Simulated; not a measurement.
# Be$_{2}$B at several levels of theory

One geometry, relaxed with PBE, and single points on it; plane waves with PAW potentials, scalar-relativistic unless the row names spin-orbit coupling. No spin polarisation. Meshes are on the primitive cell of 3 atoms. Gaps are the least over mesh and band path; pressure is positive in compression. Smearing is Gaussian, 0.10 eV.

Space group Fm-3m (No. 225). a = 4.569 Å, b = 4.569 Å, c = 4.569 Å, α = 90.00°, β = 90.00°, γ = 90.00°
```json
{"atom": "Be", "site": "8c", "symmetry": "-43m", "x": "0.2500", "y": "0.7500", "z": "0.7500"}
{"atom": "B", "site": "4a", "symmetry": "m-3m", "x": "0.0000", "y": "0.0000", "z": "0.0000"}
```

| level | cutoff (eV) | k mesh | gap (eV) | pressure (GPa) | rough cost with bands (core-min) |
| --- | --- | --- | --- | --- | --- |
| PBE | 420 | 16×16×16 | 0 | 0.0 | 0.5 |
| r2SCAN | 500 | 16×16×16 | 0 | 0.1 | 0.5 |
| LDA | 420 | 16×16×16 | 0 | -6.0 | 0.5 |

Hardware used for the timed runs behind this: one thread of Arm Neoverse V1. The hosts were shared with other jobs. The program was a development build.
